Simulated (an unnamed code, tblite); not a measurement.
# CsLiMoO4 with GFN2-xTB from a Python script

These are simulated results from tblite 0.8.0, not measurements. The cell began as a database structure and was relaxed with r2SCAN in plane waves (unnamed code). It may be hypothetical. All runs are without spin polarisation.

Space group F-43m (No. 216), cubic; conventional cell a = 8.414 Å, 21.28 Å³ an atom. Around Cs lie 12 O at 3.50 Å and 4 Li at 3.64 Å; around Li lie 4 O at 1.88 Å and 4 Cs at 3.64 Å; around Mo lie 4 O at 1.76 Å; around O lie 1 Mo at 1.76 Å and 1 Li at 1.88 Å and 3 Cs at 3.50 Å.

tblite solves periodic systems at the zone centre alone, so the script builds a cluster of 1×1×1 conventional cells (28 atoms), which folds in a coarse mesh of k points.

run.py reads:

```python
import json
from ase import Atoms
from ase.build import make_supercell
from ase.units import Bohr, GPa, Hartree
from tblite.interface import Calculator

atoms = Atoms(['Cs', 'Li', 'Mo', 'O', 'O', 'O', 'O'],
              cell=[[0.0, 4.20709093, 4.20709093], [4.20709093, 0.0, 4.20709093], [4.20709093, 4.20709093, 0.0]],
              scaled_positions=[[0.75, 0.75, 0.75], [0.5, 0.5, 0.5], [0.25, 0.25, 0.25], [0.887013751, 0.370995416, 0.370995416], [0.370995416, 0.370995416, 0.887013751], [0.370995416, 0.887013751, 0.370995416], [0.370995416, 0.370995416, 0.370995416]],
              pbc=True)
cluster = make_supercell(atoms, [[-1, 1, 1], [-1, -1, 1], [1, -1, 1]])
calc = Calculator('GFN2-xTB', cluster.numbers, cluster.positions / Bohr, lattice=cluster.cell[:] / Bohr, periodic=cluster.pbc)
calc.set('temperature', 0.02 / Hartree)
calc.set('max-iter', 150)
res = calc.singlepoint()
levels = res.get('orbital-energies') * Hartree
nv = round(res.get('orbital-occupations').sum() / 2)
cells = len(cluster) // len(atoms)
out = {'energy_per_cell': res.get('energy') * Hartree / cells, 'homo': levels[nv - 1], 'lumo': levels[nv],
       'stress': (-res.get('virial') * Hartree / cluster.get_volume() / GPa).tolist(), 'charges': res.get('charges')[:len(atoms)].tolist(), 'electrons': 2 * nv / cells}
json.dump(out, open('results.json', 'w'))
for key, value in out.items():
    print(key, value)
```

Command: `python run.py`.

The log:

```
------------------------------------------------------------
  cycle        total energy    energy error   density error
------------------------------------------------------------
      1     -68.95552264400  -6.9169166E+01   5.5772270E-01
      2     -70.89539256592  -1.9398699E+00   4.1197664E-01
      3     -74.93330567005  -4.0379131E+00   1.8591275E-01
      4     -75.51341914167  -5.8011347E-01   1.2265308E-01
      5     -75.83966336269  -3.2624422E-01   4.4974156E-02
      6     -75.87433262760  -3.4669265E-02   2.6041354E-02
      7     -75.90029000196  -2.5957374E-02   4.4138736E-03
      8     -75.90055300248  -2.6300053E-04   3.0767347E-03
      9     -75.90090737463  -3.5437215E-04   1.3389926E-03
     10     -75.90097002671  -6.2652076E-05   7.7093971E-04
     11     -75.90097380514  -3.7784335E-06   6.0946055E-04
     12     -75.90098442684  -1.0621696E-05   6.1900675E-05
     13     -75.90098456679  -1.3994870E-07   3.0557603E-05
     14     -75.90098457002  -3.2303689E-09   2.7117406E-05
     15     -75.90098456900   1.0160051E-09   2.7596195E-05
     16     -75.90098455950   9.5059818E-09   3.1910640E-05
     17     -75.90098457243  -1.2934777E-08   2.5486426E-05
     18     -75.90098459333  -2.0900558E-08   6.4630341E-06
------------------------------------------------------------

energy_per_cell -516.3427478496715
homo -13.00379662214399
lumo -10.567932190038482
stress [[-0.6421510158441907, 7.937411175394106e-06, -7.869528078638869e-06], [7.937411175379823e-06, -0.6421510158443734, -7.869529399777241e-06], [-7.869528078730972e-06, -7.869529399613784e-06, -0.6421510158169466]]
charges [0.7838000460156853, 0.5034106983745521, 0.7559741610175413, -0.5107952567017937, -0.5107953013165139, -0.5107943589841499, -0.5107943612397632]
electrons 32.0
```

The cycle table is in hartree for the whole cluster, and the lines after it are in eV (the energy for one cell). The printed stress is in GPa and positive in compression, and the pressure is its mean diagonal.

GFN2-xTB gives a gap of 2.44 eV. On the same cell, plane-wave PBE (unnamed code, 6×6×6 k points and the special points) gives a gap of 4.50 eV and r2SCAN a gap of 4.91 eV; on shared hosts these took about 8.4 and 17 core-seconds on the 7-atom cell. Spin-orbit coupling, left out in all these runs, can cut or reorder the gap by tenths of an eV, up to about 1 eV with Pb or Bi. xTB was fitted to molecules, so gaps, charges and pressures of solids can be far off, and the gap also depends on the size of the cluster.

The same script was run on cells scaled at fixed shape and fractional coordinates:

| volume (Å³/atom) | energy (meV/atom) | pressure (GPa, positive in compression) | gap (eV) |
| --- | --- | --- | --- |
| 18.72 | 39.9 | 6.44 | 2.67 |
| 20.00 | 6.0 | 2.30 | 2.56 |
| 21.28 | 0.0 | -0.64 | 2.44 |
| 22.55 | 13.9 | -2.77 | 2.29 |
| 23.83 | 42.3 | -4.30 | 2.14 |

A Birch-Murnaghan fit puts the minimum at 20.96 Å³/atom, 1.5 % below the given cell, with a bulk modulus of 44.3 GPa at fixed shape.

xTB was fitted mostly to molecules, and a small cluster samples few k points, so gaps, pressures and kinks along a curve can be far from a solid's.

Spin-orbit coupling is left out.
